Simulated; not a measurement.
# TaCo3 (Pm-3m): equation of state, part 2 of 2

**4. Single point, PBEsol, collinear spin, ferromagnetic start, 12.11 Å³/atom (volume scaled by 0.98)**

The moment here breaks from that of the other volumes: this run ended in another magnetic state.

input.yaml reads:

```yaml
crystal:
  lattice:
    - [3.6453683854, 0.0, 0.0]
    - [0.0, 3.6453683854, 0.0]
    - [0.0, 0.0, 3.6453683854]
  atoms:
    - { symbol: Ta, position: [0.0, 0.0, 0.0] }
    - { symbol: Co, position: [0.5, 0.5, 0.0], spin: 2.0 }
    - { symbol: Co, position: [0.5, 0.0, 0.5], spin: 2.0 }
    - { symbol: Co, position: [0.0, 0.5, 0.5], spin: 2.0 }
hamiltonian:
  xc: pbesol
  pseudopotentials: { kind: paw }
magnetization:
  spin_polarized: true
kpoints:
  mp_grid: { grid: [7, 7, 7] }
scf:
  occupations: { method: fermi_dirac, width: 0.05 }
output:
  forces: true
  stress: true
  eigenvalues: true
```

Command:

```console
dft run input.yaml --threads 2 --pin off --max-ram 5632MiB --backend cpu --events-out ev --progress --plain --runs-dir out
```

Wall time 38 s (2 threads of Arm Neoverse V2, shared host); peak memory 0.52 GiB.

Results (log left out):

```
Free energy            : -25086.5217 eV
Pressure               : -11.5 GPa
Band gap on the k mesh : none (metal or under the smearing width)
Net moment             : 0.00 μB per cell
Absolute moment        : 0.00 μB per cell
```

Caveat: the starting moments collapsed, and a magnetic state may lie lower; the PAW data sets come from PBE, with cores solved anew for the run's functional, which leaves a small shift of forces and pressure; the starting moments weren't kept.

**5. Single point, PBEsol, collinear spin, ferromagnetic start, 12.36 Å³/atom**

The moment here breaks from that of the other volumes: this run ended in another magnetic state.

input.yaml: that of step 4 with these lines changed.

```diff
@@ -2,5 +2,5 @@
   lattice:
-    - [3.6453683854, 0.0, 0.0]
-    - [0.0, 3.6453683854, 0.0]
-    - [0.0, 0.0, 3.6453683854]
+    - [3.67, 0.0, 0.0]
+    - [0.0, 3.67, 0.0]
+    - [0.0, 0.0, 3.67]
   atoms:
```

Command:

```console
dft run input.yaml --threads 2 --pin off --max-ram 5632MiB --backend cpu --events-out ev --progress --plain --runs-dir out
```

Wall time 44 s (2 threads of Arm Neoverse V2, shared host); peak memory 0.5 GiB.

Results (log left out):

```
Free energy            : -25086.4372 eV
Pressure               : -15.8 GPa
Band gap on the k mesh : none (metal or under the smearing width)
Net moment             : 0.00 μB per cell
Absolute moment        : 0.00 μB per cell
```

Caveat: the starting moments collapsed, and a magnetic state may lie lower; the PAW data sets come from PBE, with cores solved anew for the run's functional, which leaves a small shift of forces and pressure; the starting moments weren't kept.

**6. Single point, PBEsol, collinear spin, ferromagnetic start, 12.60 Å³/atom (volume scaled by 1.02)**

The moment here breaks from that of the other volumes: this run ended in another magnetic state.

input.yaml: that of step 5 with these lines changed.

```diff
@@ -2,5 +2,5 @@
   lattice:
-    - [3.67, 0.0, 0.0]
-    - [0.0, 3.67, 0.0]
-    - [0.0, 0.0, 3.67]
+    - [3.6943053441, 0.0, 0.0]
+    - [0.0, 3.6943053441, 0.0]
+    - [0.0, 0.0, 3.6943053441]
   atoms:
```

Potentials or basis: built-in PAW.

Command:

```console
dft run input.yaml --threads 2 --pin off --max-ram 5632MiB --backend cpu --events-out ev --progress --plain --runs-dir out
```

It took 4.8 s on 2 threads of Arm Neoverse V2, shared host; peak memory 0.41 GiB.

It converged, with:

- Free energy: -25086.3267 eV
- Pressure: -17.5 GPa
- Band gap on the k mesh: none (metal or under the smearing width)
- Net moment: 1.63 μB per cell
- Absolute moment: 2.46 μB per cell
- Site moments: Ta -0.19; Co +0.67 μB

Caveat: the PAW data sets come from PBE, with cores solved anew for the run's functional, which leaves a small shift of forces and pressure.

**7. Single point, PBEsol, collinear spin, ferromagnetic start, 12.85 Å³/atom (volume scaled by 1.04)**

The moment here breaks from that of the other volumes: this run ended in another magnetic state.

input.yaml: that of step 6 with these lines changed.

```diff
@@ -2,5 +2,5 @@
   lattice:
-    - [3.6943053441, 0.0, 0.0]
-    - [0.0, 3.6943053441, 0.0]
-    - [0.0, 0.0, 3.6943053441]
+    - [3.718295012, 0.0, 0.0]
+    - [0.0, 3.718295012, 0.0]
+    - [0.0, 0.0, 3.718295012]
   atoms:
```

Command:

```console
dft run input.yaml --threads 2 --pin off --max-ram 5632MiB --backend cpu --events-out ev --progress --plain --runs-dir out
```

It took 4.8 s on 2 threads of Arm Neoverse V2, shared host; peak memory 0.42 GiB.

It converged, with:

| Property | Result |
| --- | --- |
| Free energy | -25086.2085 eV |
| Pressure | -20.7 GPa |
| Band gap on the k mesh | none (metal or under the smearing width) |
| Net moment | 1.71 μB per cell |
| Absolute moment | 2.63 μB per cell |
| Site moments | Ta -0.21; Co +0.72 μB |

Caveat: the PAW data sets come from PBE, with cores solved anew for the run's functional, which leaves a small shift of forces and pressure.

**8. Single point, PBEsol, collinear spin, ferromagnetic start, 13.10 Å³/atom (volume scaled by 1.06)**

The moment here breaks from that of the other volumes: this run ended in another magnetic state.

input.yaml: that of step 7 with these lines changed.

```diff
@@ -2,5 +2,5 @@
   lattice:
-    - [3.718295012, 0.0, 0.0]
-    - [0.0, 3.718295012, 0.0]
-    - [0.0, 0.0, 3.718295012]
+    - [3.7419790583, 0.0, 0.0]
+    - [0.0, 3.7419790583, 0.0]
+    - [0.0, 0.0, 3.7419790583]
   atoms:
@@ -23 +23,5 @@
   eigenvalues: true
+  write_density: true
+  write_potential: true
+  elf: true
+  volumetric_format: npy
```

Command:

```console
dft run input.yaml --threads 2 --pin off --max-ram 5632MiB --backend cpu --events-out ev --progress --plain --runs-dir out
```

Run time: 5.2 s. Hardware: 2 threads of Arm Neoverse V2, shared host; peak memory 0.42 GiB.

Results (log left out):

```
Free energy            : -25086.0714 eV
Pressure               : -23.6 GPa
Band gap on the k mesh : none (metal or under the smearing width)
Net moment             : 1.76 μB per cell
Absolute moment        : 2.76 μB per cell
Site moments           : Ta -0.23; Co +0.74 μB
```

Caveat: the PAW data sets come from PBE, with cores solved anew for the run's functional, which leaves a small shift of forces and pressure.

**9. Equation of state, PBEsol, collinear spin, ferromagnetic start**

Potentials or basis: built-in PAW.

No new run: the results of the series are fitted here.

Results:

```
Equilibrium volume : 11.59 Å³/atom (rough: see the caveat)
Bulk modulus       : 325 GPa (rough)
```

Energy against volume, from the lowest point:
| volume (Å³/atom) | energy (meV/atom) |
| --- | --- |
| 11.616 | 0.00 |
| 11.863 | 6.33 |
| 12.111 | 20.47 |
| 12.358 | 41.59 |
| 12.605 | 69.22 |
| 12.852 | 98.75 |
| 13.099 | 133.03 |

Caveat: the fit is doubtful: noisy points or a state that changes with volume; the minimum lies near or beyond the end of the volumes run.
